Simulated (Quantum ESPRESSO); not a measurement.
BaO:

```xyz
2
Lattice="0.0000 2.7500 2.7500 2.7500 0.0000 2.7500 2.7500 2.7500 0.0000" Properties=species:S:1:pos:R:3 pbc="T T T"
Ba    0.0000    0.0000    0.0000
O     2.7500    2.7500    2.7500
```

Base run:

```yaml
Program: Quantum ESPRESSO 7.5
Functional: BLYP
Potentials_or_basis: PseudoDojo 0.4.1 SR PBE standard
Cutoff: 1143 eV
Density_cutoff: 4572 eV
k_mesh: 6 × 6 × 6, shifted
Occupations: fermi-dirac, width 0.05 eV
Spin: no spin polarisation
```

Its results: pressure 7.2 GPa; electronic dielectric tensor (diagonal) 4.11.

The run is repeated on the same cell with these changes: functional from BLYP to PBE. What comes out?

Pressure 3.8 GPa; electronic dielectric tensor (diagonal) 4.25.

PBE binds more tightly than BLYP, so the same cell stands under less pressure.

Caveats: this release of the barium file is off; the cell is more than 3 GPa from zero pressure, which shifts response properties; the potentials were made for another functional, which shifts forces and pressure (some runs).

Run times: of two timed runs behind this (inputs of 2 atoms), the shorter took 2.6 min of wall time and the longer 3.7 min, on one thread of AMD EPYC 7R43 (Zen 3). The hosts were shared, so the times are rough.
